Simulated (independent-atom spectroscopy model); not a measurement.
**CdSb₂Se₃Br₂: photoelectron survey**

Material: CdSb₂Se₃Br₂, density 5.565 g/cm³ (from a cell in the Crystallography Open Database). Simulated survey. Each area is atoms × Dirac-Hartree-Slater cross section × dipole angular factor (unpolarised light) × TPP-2M mean free path, with flat transmission and tabulated elemental binding energies, so there are no chemical shifts. The TPP-2M gap parameter is set to 0, which shortens the paths if the solid is an insulator. Listed are full shells bound by more than 14 eV, with kinetic energy above 150 eV and area above 1 % of the strongest (a doublet is listed only if both partners pass the cuts on binding and kinetic energy, and then whole if its stronger partner passes 1 %); Auger lines and the 2s levels of N, O and F are left out, and shallow levels are bands in real solids.

Conditions: photon energy 1486.7 eV, 60° between source and analyser.

```csv
binding energy (eV),assignment,relative intensity
27.0,Br 4s,1.7
32.1,Sb 4d5/2,15.9
33.3,Sb 4d3/2,11.1
54.6,Se 3d5/2,17.0
55.5,Se 3d3/2,11.7
63.9,Cd 4p,9.7
69.0,Br 3d5/2,13.9
70.0,Br 3d3/2,9.6
95.6,Sb 4p,24.4
109.8,Cd 4s,3.0
153.2,Sb 4s,7.1
160.7,Se 3p3/2,36.6
166.5,Se 3p1/2,18.9
182.0,Br 3p3/2,26.7
189.0,Br 3p1/2,13.8
229.6,Se 3s,17.3
257.0,Br 3s,12.2
405.2,Cd 3d5/2,40.2
411.9,Cd 3d3/2,27.7
528.2,Sb 3d5/2,100.0
537.5,Sb 3d3/2,68.7
618.4,Cd 3p3/2,25.5
652.6,Cd 3p1/2,12.2
766.4,Sb 3p3/2,50.8
772.0,Cd 3s,8.2
812.7,Sb 3p1/2,23.4
940.0,Sb 3s,14.8
```

Q: How do the shares of the listed intensity compare with the atomic fractions?

A: Sb: 50.8 % of the intensity, 25.0 % of the atoms; Cd: 20.3 % of the intensity, 12.5 % of the atoms; Se: 16.3 % of the intensity, 37.5 % of the atoms; Br: 12.5 % of the intensity, 25.0 % of the atoms. Subshell cross sections and mean free paths differ from peak to peak.
